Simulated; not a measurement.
## YSF: S-33 NMR of the central transition

Cell: a structure deposited in the COD, taken as it stands.

Space group P6_3/mmc (No. 194); a = 4.0620, c = 16.6930 Å, γ = 120.00°.

```csv
site,Wyckoff,site symmetry,x,y,z
Y1,2a,-3m.,0.0000,0.0000,0.0000
Y3,2c,-6m2,0.3333,0.6667,0.2500
S,4f,3m.,0.3333,0.6667,0.0852
F9,2b,-6m2,0.0000,0.0000,0.2500
F11,2d,-6m2,0.3333,0.6667,0.7500
```

One atom of each set is listed.

Method: Kohn–Sham DFT, PBE, plane waves and PAW, scalar-relativistic, 420 eV cutoff, Γ-centred 6×6×2 k-points, Fermi–Dirac smearing 0.02 eV.

S-33 has I = 3/2 and Q = -69.40 mb (Pyykkö 2018); at 18.8 T its Larmor frequency is ν₀ = 61.5 MHz. Only the quadrupole interaction is simulated: positions count from each site's isotropic chemical shift, and J coupling is left out, as are shift anisotropy and dipolar coupling, which fast spinning averages.

**Question.** What does the S-33 spectrum (fast magic-angle spinning) show for each site?

**Answer.** 

| site | first shell | C_Q (MHz) | η | P_Q (MHz) | δ_QIS (ppm) | breadth (kHz) |
| --- | --- | --- | --- | --- | --- | --- |
| S | 4 Y at 2.74–2.75 Å | -1.59 | 0.00 | 1.59 | -16.6 | 2.19 |

δ_QIS = −(ν_Q²/30ν₀²)[I(I+1) − 3/4](1 + η²/3) × 10⁶ ppm with ν_Q = 3|C_Q|/[2I(2I−1)]; it falls as 1/B₀² in ppm, and the breadth as 1/B₀ in kHz.

An axis of threefold or higher order runs through S, so V_zz lies along it and η is zero.

Without spin–orbit coupling (the program notes it for Y) the gradients can shift by some per cent, and by up to a factor of two, as the program warns.

Timing: the run behind this (12 atoms in its input) took 19 s of wall time on one thread of Arm Neoverse V1. Command: `dft run input.yaml --threads 1 --pin off --max-ram 2560MiB --backend cpu --events-out ev --progress --plain --runs-dir out`. The host was shared, so the time is rough. The program was a development build.
